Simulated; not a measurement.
# Debugging a calculation of Bi$_{2}$Te$_{3}$

Intended: Bi$_{2}$Te$_{3}$, PBE, plane waves and PAW. The input:

```yaml
crystal:
  lattice:
    - [2.2085012539, 1.2750787934, 9.94667]
    - [-2.2085012539, 1.2750787934, 9.94667]
    - [0.0, -2.5501575869, 9.94667]
  atoms:
    - { symbol: Bi, position: [0.812, 0.812, 0.812] }
    - { symbol: Bi, position: [0.402, 0.402, 0.402] }
    - { symbol: Te, position: [0.611, 0.611, 0.611] }
    - { symbol: Te, position: [0.2, 0.2, 0.2] }
    - { symbol: Te, position: [0.0, 0.0, 0.0] }
basis:
  ecutwfc: 420
kpoints:
  mp_grid: { grid: [12, 12, 12] }
hamiltonian:
  xc: pbe
  hubbard: { sites: [{ species: Fe, l: d, u_eff: 4.0 }] }
scf:
  occupations: { method: gaussian, width: 0.1 }
output:
  forces: true
  stress: true
  eigenvalues: true
```

Command:

```bash
dft run input.yaml --threads 1 --pin off --max-ram 2560MiB --backend cpu --events-out ev --progress --plain --runs-dir out
```

From the log:

```text
Error: inconsistent input (hamiltonian.hubbard.sites[].species, crystal.atoms): hamiltonian.hubbard: Fe is not a species of this cell
```

Question: What is the cause?
A. A smearing wider than the gap allows
B. Starting moments far too small
C. A Hubbard U on a species that isn't in the cell
D. Plain mixing at a large step in a long cell
E. A cutoff meant in rydberg typed as eV

Answer: C. The entry names no atom of the cell. The cure is the entry removed.

Mended input, as a difference:

```diff
 hamiltonian:
-  hubbard: { sites: [{ species: Fe, l: d, u_eff: 4.0 }] }
```

The mended run converges, with a pressure of 1.66 GPa, a largest force of 1.216 eV/Å, no gap.

The mended run took 2.9 min on 1 thread of Intel(R) Xeon(R) Processor @ 2.70GHz, with other jobs on the host, peak memory 1.1 GiB.

This form isn't the usual stable structure of the compound.